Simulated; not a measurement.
## InGaP₂: start and end of a relaxation

The cell of InGaP₂ is invented: random cell by space group and Wyckoff sites (P6/mmm, No. 191). The dimensions are guesses.

start.cif

```cif
data_structure
_symmetry_space_group_name_H-M 'P 1'
_symmetry_Int_Tables_number 1
_cell_length_a 4.0444
_cell_length_b 4.0444
_cell_length_c 5.9988
_cell_angle_alpha 90.000
_cell_angle_beta 90.000
_cell_angle_gamma 120.000
_cell_volume 84.98
loop_
_atom_site_label
_atom_site_type_symbol
_atom_site_fract_x
_atom_site_fract_y
_atom_site_fract_z
_atom_site_occupancy
In1 In 0.00000 0.00000 0.00000 1
Ga1 Ga 0.00000 0.00000 0.50000 1
P1 P 0.00000 0.00000 0.72826 1
P2 P 0.00000 0.00000 0.27174 1
```

Theory: DFT PBE, scalar-relativistic, plane waves, PAW. Cutoff 420 eV, Gaussian smearing, Γ-centred meshes. Cell and atoms relax first on a coarse mesh and then on a finer one. In between, the cell is made exact in the group found at 0.06 Å. In metals the finer mesh still leaves noise of several meV/atom or more. The steps can't lower the symmetry of their start. No spin polarisation.

end.cif

```cif
data_structure
_symmetry_space_group_name_H-M 'P 1'
_symmetry_Int_Tables_number 1
_cell_length_a 2.8532
_cell_length_b 2.8532
_cell_length_c 10.6551
_cell_angle_alpha 90.000
_cell_angle_beta 90.000
_cell_angle_gamma 120.000
_cell_volume 75.12
loop_
_atom_site_label
_atom_site_type_symbol
_atom_site_fract_x
_atom_site_fract_y
_atom_site_fract_z
_atom_site_occupancy
In1 In 0.00000 0.00000 0.00000 1
Ga1 Ga 0.00000 0.00000 0.50000 1
P1 P 0.00000 0.00000 0.73844 1
P2 P 0.00000 0.00000 0.26156 1
```

The symmetry stays P6/mmm (No. 191). The volume per atom shrinks by 11.6 %, from 21.2 to 18.8 Å³. The shortest distance goes from 1.37 Å (Ga–P) to 2.54 Å (Ga–P). The ratio c/a of the conventional cell changes by a factor of 2.52. The energy falls by about 13.8 eV/atom (the start's value is from the coarse mesh).

```
Volume per atom                            : 18.78 Å³
Density                                    : 5.45 g/cm³
Energy over the elements                   : +0.33 eV/atom
Gap on the 18×18×6 mesh of the 4-atom cell : 0 eV (a metal)
```

The zero of energy is the elements' standard structures at the same level; no fitted shifts are applied. The references include black phosphorus. The separate elements lie lower, so it is unstable against them.

The last run used Gaussian smearing of 0.10 eV. The reference form of P is held partly by dispersion forces, which this level lacks. A structure relaxed within its symmetry needn't be a true minimum. In all, the 3 runs took 2.4 min on 1 thread of Intel(R) Xeon(R) Platinum 8488C (Sapphire Rapids), with other jobs on the host. Another cell of InGaP2 relaxed alike, in R3m (a Materials Project cell), lies 0.64 eV/atom lower, so this cell isn't the stable form at this level.
